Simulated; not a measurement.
Relax this structure to zero stress and force, keeping its symmetry:

```cif
data_structure
_symmetry_space_group_name_H-M 'P 1'
_symmetry_Int_Tables_number 1
_cell_length_a 6.1912
_cell_length_b 6.1912
_cell_length_c 5.6109
_cell_angle_alpha 90.000
_cell_angle_beta 90.000
_cell_angle_gamma 120.000
_cell_volume 186.26
loop_
_atom_site_label
_atom_site_type_symbol
_atom_site_fract_x
_atom_site_fract_y
_atom_site_fract_z
_atom_site_occupancy
Y1 Y 0.67727 0.00000 0.50000 1
Y2 Y 0.32273 0.32273 0.50000 1
Y3 Y 0.00000 0.67727 0.50000 1
Y4 Y 0.66667 0.33333 0.00000 1
Y5 Y 0.33333 0.66667 0.00000 1
Mg1 Mg 0.00000 0.00000 0.00000 1
```

Computed with DFT PBE+D3(BJ), scalar-relativistic, plane waves, PAW.

Plane waves to 420 eV, a k mesh through Γ of 9×9×6 on the computed 6-atom cell and Gaussian smearing (0.10 eV); no spin polarisation.

Task: What does it relax to?

Result: The volume goes down by 1.43 Å³/atom to 29.61 Å³/atom, and the energy falls by 8.0 meV/atom. Final structure:
```yaml
crystal:
  lattice:
    - [6.09103, 0.00000, 0.00000]
    - [-3.04552, 5.27499, 0.00000]
    - [0.00000, 0.00000, 5.53010]
  atoms:
    - { symbol: Y, position: [0.67842, 0.00000, 0.50000] }
    - { symbol: Y, position: [0.32158, 0.32158, 0.50000] }
    - { symbol: Y, position: [0.00000, 0.67842, 0.50000] }
    - { symbol: Y, position: [0.66667, 0.33333, 0.00000] }
    - { symbol: Y, position: [0.33333, 0.66667, 0.00000] }
    - { symbol: Mg, position: [0.00000, 0.00000, 0.00000] }
```

Cost: 1 run of about 1.9 core-minutes, on Arm Neoverse V1 (shared hosts).